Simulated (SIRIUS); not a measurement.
Th:

```
Th
1.0
    -2.05500    2.05500    2.05500
     2.05500   -2.05500    2.05500
     2.05500    2.05500   -2.05500
Th
1
Cartesian
  0.0000 0.0000 0.0000
```

This isn't the form of Th at room conditions, which is fcc.

Base run:

* Program: SIRIUS 7.10.0
* Functional: PBEsol
* Potentials or basis: in-house norm-conserving actinide files, PBE (scalar relativistic)
* Cutoff: 960 eV
* Density cutoff: 3840 eV
* k mesh: 9 × 9 × 9
* Occupations: fermi-dirac, width 0.05 eV
* Spin: no spin polarisation
* Hubbard terms: Th f U = 4 eV

Its results: band gap on the k mesh none (metal or under the smearing width); pressure -1.6 GPa.

Q: The run is repeated on the same cell with these changes: hubbard terms from Th f U = 4 eV to none; hubbard projectors from orthogonalised atomic orbitals to none; start of the occupations from the program's own to none. What comes out?

A: Band gap on the k mesh none (metal or under the smearing width); pressure -6.3 GPa.

Caveats: the potentials were made for another functional, which shifts forces and pressure; spin-orbit coupling is left out, which moves the levels of the heavy elements; U without spin polarisation on a metal has little footing (some runs); the U is typed as a test and isn't derived for this compound (some runs).

Wall time of the runs: PBEsol single point, 43 s; PBEsol+U single point, 78 s. They ran on one thread of Arm Neoverse V1. Each time covers all that its run computed. The hosts were shared, so the times are rough.
